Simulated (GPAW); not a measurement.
The system is BaPbO3.

```xyz
5
Lattice="4.3622 0.0000 0.0000 0.0000 4.3622 0.0000 0.0000 0.0000 4.3622" Properties=species:S:1:pos:R:3 pbc="T T T"
Pb    0.0000    0.0000    0.0000
Ba    2.1811    2.1811    2.1811
O     2.1811    0.0000    0.0000
O     0.0000    0.0000    2.1811
O     0.0000    2.1811    0.0000
```

The cell comes from a database or a generator and needn't be the stable form of this composition.

Base run:

- Program: GPAW 26.7.0
- Functional: LDA
- Potentials or basis: the program's PAW data sets (release 1.2.1) made for this functional
- Cutoff: 800 eV
- Basis: pw
- k mesh: 6 × 6 × 6
- Occupations: fermi-dirac, width 0.05 eV
- Spin: no spin polarisation

Its results: pressure -9.3 GPa.

Problem. The run is repeated on the same cell with these changes: cutoff from 800 eV to 600 eV; k mesh from 6 × 6 × 6 to 5 × 5 × 5. What comes out?

Solution. Pressure -12.9 GPa.

Caveats: the cutoff is short for stress and forces, so pressures can be off by a GPa or more (some runs).

Not every run made on this cell is shown here.

Wall-clock times with 5 atoms in the input: LDA single point, 14 s on one thread of Arm Neoverse V2; LDA band structure, 6.3 min on one thread of Intel Xeon Platinum 8259CL (Skylake/Cascade Lake). Each time covers all that its run computed. The hosts were shared with other jobs, which can slow a run.
